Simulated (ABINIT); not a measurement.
A run of ABINIT 10.8.3 (patched build) is set up as follows.

run.abi

```
# Pseudopotentials
pp_dirpath "./"
pseudos "Hf.GGA_PBE-JTH.xml, S.GGA_PBE-JTH.xml"

# Structure
acell 6.3970933118 6.3970933117 6.4803167811
rprim
     1.0000000000     0.0000000000     0.0000000000
    -0.5000000000     0.8660254038     0.0000000000
     0.0000000000     0.0000000000     1.0000000000
ntypat 2
znucl 72 16
natom 2
typat 1 2
xred
     0.0000000000     0.0000000000     0.0000000000
     0.6666666667     0.3333333333     0.5000000000

# Plane-wave basis
ecut 20.0
pawecutdg 40.0
pawxcdev 0

# k points
kptopt 1
ngkpt 9 9 8
nshiftk 1
shiftk 0.0 0.0 0.0

# Exchange and correlation
ixc 11

# Bands and occupations
nband 13
occopt 3
tsmear 0.05 eV

# DFT+U
usepawu 1
lpawu 2 -1
upawu 4.0 0.0 eV
jpawu 0.0 0.0 eV

# SCF cycle
nstep 100
tolvrs 1.0e-9

# Output
iomode 3
prtwf 0
prtden 0
prteig 0
prtebands 0
enunit 2
```

Potentials or basis: JTH PAW PBE v2.0.

The run is started by

```bash
$ abinit run.abi > log 2>&1
```

Q: Estimate the band gap on the k mesh.

A: None (metal or under the smearing width).

Q: Estimate the pressure.

A: 8.7 GPa.

Eigenvalues of the final occupation matrices:
| site | spin | trace | eigenvalues |
| --- | --- | --- | --- |
| atom 1 | 1 | 0.59 | 0.09 0.09 0.13 0.13 0.15 |

Caveat: U without spin polarisation on a metal has little footing. Spin-orbit coupling is left out, which matters for the levels of Hf.

The PBE+U single point behind this (2 atoms in its input) needed 23 s of wall time on one thread of Arm Neoverse V1. The host was shared with other jobs.
